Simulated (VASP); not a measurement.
**Ti2C: equation of state with PBE**

Crystal: Ti2C.

```
Ti C
1.0
     1.54070    0.88952    4.81377
    -1.54070    0.88952    4.81377
     0.00000   -1.77905    4.81377
Ti C
2 1
Direct
  0.75450 0.75450 0.75450
  0.24550 0.24550 0.24550
  0.50000 0.50000 0.50000
```

The cell comes from a database or a generator and needn't be the stable form of this composition.

```
Program             : VASP 6.6.1
Task                : equation of state
Functional          : PBE
Potentials or basis : VASP PAW PBE potentials, release 64 (Ti_sv, C)
Cutoff              : 520 eV
k mesh              : 10 × 10 × 10
Occupations         : fermi-dirac, width 0.05 eV
Spin                : no spin polarisation
```

```
Equilibrium volume                        : 13.25 Å³/atom
Bulk modulus at fixed shape and positions : 182 GPa
Pressure derivative of the bulk modulus   : 4.0
```

Energy against volume, from the lowest point:
```
volume (Å³/atom)  energy (meV/atom)
          12.403              34.36
          12.667              15.69
          12.931               4.47
          13.194               0.00
          13.458               1.64
          13.722               8.81
          13.986              20.98
```

All runs of the series together: 38 min on 1 thread of Intel(R) Xeon(R) Platinum 8375C CPU @ 2.90GHz (Ice Lake) (shared host).

Caveat: the cell was scaled at fixed shape and fractional positions, which overstates the stiffness of a crystal with free parameters, most of all of layers and chains.
